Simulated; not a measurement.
# Notes on NaAlSi

```xyz
6
Lattice="4.1561 0.0000 0.0000 0.0000 4.1561 0.0000 0.0000 0.0000 7.4166" Properties=species:S:1:pos:R:3 pbc="T T T"
Al    3.1171    1.0390    0.0000
Al    1.0390    3.1171    0.0000
Si    1.0390    1.0390    1.6539
Si    3.1171    3.1171    5.7627
Na    1.0390    1.0390    4.6131
Na    3.1171    3.1171    2.8035
```

Level: r2SCAN, no spin polarisation; 500 eV; 6×6×4 Γ-centred mesh; fermi-dirac occupations (width 0.047 eV); the program, fixed geometry.

- Formation energy: -0.11 eV an atom against the elements' usual phases (free molecules for gases, crystals otherwise, with no correction for O₂ or N₂), so it is bound against them; other compounds may still compete. Relaxing would lower it.
- Charges: Bader charges in e: Na +0.81, Al +1.54, Si -2.35. In the mean Al gives up most and Si takes most.
- Forces: The largest is on Si3 (and as large on other atoms): 1.28 eV/Å, components (0.00, 0.00, -1.28). It makes 51° with the line to a nearest neighbour, Al1 at 2.66 Å.
- Stress: The pressure is -3.2 GPa (compression positive), so with the atoms held at these fractions the cell would first shrink; the forces are large, so a full relaxation may end otherwise. The principal stresses -4.6, -2.5, -2.5 GPa differ, so its shape would change too.
- Electronic structure: It is a metal, with about 0.46 states/eV a cell as the mean within 0.25 eV of the Fermi level, mostly Si p (74 %).

Origin: a database entry at a rescaled volume.

Timing: the run behind this (6 atoms in its input) took 65 s of wall time on one thread (processor not recorded). The program was a development build.
